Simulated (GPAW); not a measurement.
Crystal: TiS2.

```
Ti S
1.0
     3.41200    0.00000    0.00000
    -1.70600    2.95488    0.00000
     0.00000    0.00000    5.69500
Ti S
1 2
Direct
  0.00000 0.00000 0.00000
  0.66667 0.33333 0.75000
  0.33333 0.66667 0.25000
```

Base run:

| Item | Value |
| --- | --- |
| Program | GPAW 26.7.0 |
| Functional | revPBE |
| Potentials or basis | the program's PAW data sets (release 1.2.1) made for this functional |
| Cutoff | 600 eV |
| Basis | pw |
| k mesh | 9 × 9 × 5 |
| Occupations | fermi-dirac, width 0.05 eV |
| Spin | no spin polarisation |

Its results: pressure 2.4 GPa; largest force 0.045 eV/Å.

Task: The run is repeated on the same cell with these changes: functional from revPBE to RPBE; band points from 100 to 60. What comes out?

Result: Pressure 3.2 GPa; largest force 0.026 eV/Å.

Wall times with 3 atoms in the input: RPBE band structure, 70 s; revPBE band structure, 89 s. They ran on one thread of Arm Neoverse V1. The times give a sense of scale, and aren't a controlled comparison. The hosts were shared with other jobs, which can slow a run.
